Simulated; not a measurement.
Non-collinear states of MnAu (Pm-3m)

The geometry is a structure from the Materials Project, repeated to hold the magnetic orders, held fixed and not relaxed.

Functional, mesh and filling: PBE, 8×8×8 k mesh, Fermi–Dirac smearing of 0.03 eV. PAW means the program on its default frozen-core files; LAPW is all-electron LAPW. Site moments are integrated in spheres about the atoms, whose radii differ between the methods.

The reference run was typed so:

```yaml
crystal:
  lattice:
    - [3.20775807, 3.20775807, 0.0]
    - [3.20775807, 0.0, 3.20775807]
    - [3.20775807, 0.0, -3.20775807]
  atoms:
    - { symbol: Mn, position: [0.5, 0.25, 0.75], spin: 3.9, spin_axis: [0.0, 0.0, 1.0] }
    - { symbol: Mn, position: [0.5, 0.75, 0.25], spin: 3.9, spin_axis: [0.0, 0.0, 1.0] }
    - { symbol: Au, position: [0.0, 0.0, 0.0] }
    - { symbol: Au, position: [0.0, 0.5, 0.5] }
magnetization:
  noncollinear: true
kpoints:
  mp_grid: { grid: [8, 8, 8] }
scf:
  occupations: { method: fermi_dirac, width: 0.03 }
  lower_state_search: "off"
hamiltonian:
  xc: pbe
  pseudopotentials: { kind: paw }
output:
  eigenvalues: false
  write_density: true
  write_potential: true
  elf: true
  volumetric_format: npy
```

Command: `dft run input.yaml --threads 2 --pin off --max-ram 6144MiB --backend cpu --events-out ev --progress --plain --runs-dir out`

The input for «start Mn1↑ Mn2↓ on spinors» by LAPW differs from it in these lines, output keys apart:

```diff
-    - { symbol: Mn, position: [0.5, 0.75, 0.25], spin: 3.9, spin_axis: [0.0, 0.0, 1.0] }
+    - { symbol: Mn, position: [0.5, 0.75, 0.25], spin: 3.9, spin_axis: [0.0, 0.0, -1.0] }
-  pseudopotentials: { kind: paw }
+  pseudopotentials: { kind: all_electron, lapw: { basis_error: 0.001 } }
```

The runs use spinors without spin–orbit coupling. In the held states a penalty keeps the direction of every atom that starts with a moment, the untilted ones along z, with sizes free, and the energy is taken at the target. Energies count from the run that starts parallel.

```tsv
state	ΔF PAW (meV/atom)	ΔF LAPW (meV/atom)	largest moment, PAW (μB)	size of M, PAW (μB/cell)	directions kept
parallel moments on spinors	0.0	0.0	3.93	?	yes
Mn2 tilted by 45° from z and held	-10.0	-10.0	3.95	7.71	yes
Mn2 tilted by 90° from z and held	-29.5	–	3.94	?	yes
Mn2 tilted by 135° from z and held	-46.5	–	3.93	3.15	yes
start Mn1↑ Mn2↓ on spinors	-53.9	-53.8	3.92	0.00	yes
```

Problem. What belongs in the row "Mn2 tilted by 90° from z and held", column "size of M, PAW (μB/cell)"?

Solution. 5.88.

Problem. What belongs in the row "parallel moments on spinors", column "size of M, PAW (μB/cell)"?

Solution. 8.24.

Problem. Fit ΔF(θ) = A(1 − cos θ) + B sin²θ to the PAW points, the reversed state at 180° included. How well does a Heisenberg model do?

Solution. A = -26.7 and B = -2.9 meV/atom, with a worst miss of 0.8 meV/atom. B is small beside A, so bilinear exchange describes the turn well.

For the state «Mn2 tilted by 45° from z and held», by PAW: Site moments (μB): Mn1 (0.00, 0.00, 3.95); Mn2 (2.79, 0.00, 2.79); Au3 (0.04, 0.00, 0.10); Au4 (0.04, 0.00, 0.10). Cell moment 7.71 μB.

The runs typed with the search for lower states off end where their start leads. Spin–orbit coupling is left out although heavy atoms are present. None of this fixes the real material's magnetic order: only patterns that fit the cell were computed, at zero temperature, with a functional that can overstate moments.

Time and hardware: 8 timed runs behind this (inputs of 4 atoms) needed 18 s to 5 min of wall time each (median 35 s), on 2 threads of Intel Xeon Platinum 8488C (Sapphire Rapids). The hosts were shared, so the times are rough. The program was a development build.
